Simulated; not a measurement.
**SiO$_{2}$: zone-centre modes**

Method: DFT LDA, scalar-relativistic, plane waves, PAW. Settings: 420 eV plane-wave cutoff, Γ-centred 6×6×4 mesh, fixed occupations. No spin polarisation. Phonons by linear response, acoustic sum rule imposed.

Equilibrium structure at this level:
```yaml
crystal:
  lattice:
    - [5.01202, 0.00000, 0.00000]
    - [-2.50601, 4.34053, 0.00000]
    - [0.00000, 0.00000, 8.53968]
  atoms:
    - { symbol: Si, position: [0.66667, 0.33333, 0.93703] }
    - { symbol: Si, position: [0.66667, 0.33333, 0.56297] }
    - { symbol: Si, position: [0.33333, 0.66667, 0.06297] }
    - { symbol: Si, position: [0.33333, 0.66667, 0.43703] }
    - { symbol: O, position: [0.00000, 0.41146, 0.00000] }
    - { symbol: O, position: [0.41146, 0.41146, 0.50000] }
    - { symbol: O, position: [0.58854, 0.00000, 0.50000] }
    - { symbol: O, position: [0.58854, 0.58854, 0.00000] }
    - { symbol: O, position: [0.00000, 0.58854, 0.50000] }
    - { symbol: O, position: [0.66667, 0.33333, 0.75000] }
    - { symbol: O, position: [0.33333, 0.66667, 0.25000] }
    - { symbol: O, position: [0.41146, 0.00000, 0.00000] }
```

Problem. Is this structure stable against zone-centre distortions?

Solution. No: 2 of the 33 optical modes are imaginary.

Problem. List the optical modes at Γ without the LO field (i marks imaginary ones).

Solution.
```tsv
frequency (cm⁻¹)	degeneracy	IR intensity of the level ((D/Å)²/amu)
20i	2	0.00
18	2	0.01
248	1	0.00
256	2	0.00
289	1	0.00
290	2	0.00
337	1	0.00
365	2	4.25
423	1	17.79
441	2	0.00
441	2	26.66
474	1	0.00
689	1	0.00
763	1	0.00
772	2	8.22
773	2	0.00
1096	2	0.00
1097	2	116.31
1108	1	49.75
1169	1	18.77
1190	1	0.00
1267	1	0.00
```

This form isn't the usual stable structure of the compound.

Cost: 1 run of about 15 core-minutes, on Arm Neoverse V1 (shared hosts).